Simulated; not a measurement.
## TlBr under changes of volume

One of the cells (31.522 Å³/atom); the others are scaled copies at fixed shape and fractional positions:

```
Tl Br
1.0
     3.98000    0.00000    0.00000
     0.00000    3.98000    0.00000
     0.00000    0.00000    3.98000
Tl Br
1 1
Direct
  0.00000 0.00000 0.00000
  0.50000 0.50000 0.50000
```

- Program: an electronic-structure code
- Functional: PBE
- Potentials or basis: built-in PAW
- Cutoff: 420 eV (not typed: the program's choice for these potentials)
- k mesh: 7 × 7 × 7
- Occupations: fermi-dirac, width 0.05 eV
- Spin: no spin polarisation

```tsv
volume (Å³/atom)	energy over the lowest point (meV/atom)	pressure (GPa)	gap on the mesh (eV)
29.631	31.10	3.1	2.20
30.262	20.37	2.4	2.23
30.892	?	?	?
31.522	6.34	1.2	2.29
32.153	2.48	0.7	2.32
32.783	0.44	0.3	2.35
33.414	0.00	-0.1	2.37
```

Problem. What does the run at 30.892 Å³/atom give?

Solution. Energy over the lowest point 12.21 meV/atom; pressure 1.8 GPa; gap on the mesh 2.26 eV.

Worked out: A Birch-Murnaghan fit of order 3 (a polynomial in V^(-2/3)) to the other rows has its minimum at 33.28 Å³/atom with B0 = V·E''(V) = 19.7 GPa and B' = 5.1. It gives 12.22 meV/atom at 30.892 Å³/atom, against the run's 12.21, and -dE/dV = 1.8 GPa, against 1.8. A straight line through the other rows of the gap, of slope 1.44 eV per unit of ln V (its deformation potential), gives 2.26 eV, against the run's 2.26.

Energies are extrapolated to zero smearing.

Caveats: odd divisions of the mesh miss points on the zone boundary, where band edges often lie, so the gap on the mesh can be too wide; spin-orbit coupling is left out, which as a rule narrows the gap of such compounds by several tenths of an eV.

A mesh can miss the band edges.

Timing: 7 timed runs behind this (PBE single point; inputs of 2 atoms) needed 0.95 to 4.6 s of wall time each (median 1.8 s), on one thread of Intel Xeon at 2.3 GHz. Launch command: `dft run input.yaml --threads 1 --pin off --max-ram 3584MiB --backend cpu --events-out ev --progress --plain --runs-dir out`. The hosts were shared, and the program was a development build.
